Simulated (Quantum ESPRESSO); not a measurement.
YSi under changes of volume

One of the cells (21.708 Å³/atom); the others are scaled copies at fixed shape and fractional positions:

```
Y Si
1.0
     2.14330   -5.28377    0.00000
     2.14330    5.28377    0.00000
     0.00000    0.00000    3.83365
Y Si
2 2
Cartesian
  2.1433 -3.7977 0.9584
  2.1433 3.7977 2.8752
  2.1433 -0.7981 0.9584
  2.1433 0.7981 2.8752
```

The cell is a database's computed one.

| Quantity | Value |
| --- | --- |
| Program | Quantum ESPRESSO 7.5 |
| Functional | LDA |
| Potentials or basis | PseudoDojo 0.4.1 SR LDA stringent |
| Cutoff | 980 eV |
| Density cutoff | 3918 eV |
| k mesh | 7 × 7 × 7 |
| Occupations | fermi-dirac, width 0.05 eV |
| Spin | no spin polarisation |

| volume (Å³/atom) | energy over the lowest point (meV/atom) | pressure (GPa) | largest force (eV/Å) |
| --- | --- | --- | --- |
| 20.405 | 0.00 | 0.8 | 0.063 |
| 20.839 | 0.79 | -1.3 | 0.049 |
| 21.273 | 6.99 | -3.2 | 0.072 |
| 21.708 | 18.04 | -4.9 | 0.100 |
| 22.142 | 33.45 | -6.4 | 0.126 |
| 22.576 | 52.77 | -7.8 | 0.149 |
| 23.010 | ? | ? | ? |

Problem. What does the run at 23.010 Å³/atom give?

Solution. Energy over the lowest point 75.59 meV/atom; pressure -9.0 GPa; largest force 0.170 eV/Å.

Worked out: A Birch-Murnaghan fit of order 3 (a polynomial in V^(-2/3)) to the other rows has its minimum at 20.56 Å³/atom with B0 = V·E''(V) = 101 GPa and B' = 4.1 at fixed shape and positions, which overstates the stiffness. It gives 75.62 meV/atom at 23.010 Å³/atom, against the run's 75.59, and -dE/dV = -9.0 GPa, against -9.0.

Energies are extrapolated to zero smearing.

Run times: 7 timed runs behind this (LDA single point; inputs of 4 atoms) took 2 to 2.4 min of wall time each (median 2.2 min), on one thread of Arm Neoverse V2. Launch command: `OMP_NUM_THREADS=1 pw.x -in pw.in > pw.out`. The hosts were shared with other jobs, which can slow a run.
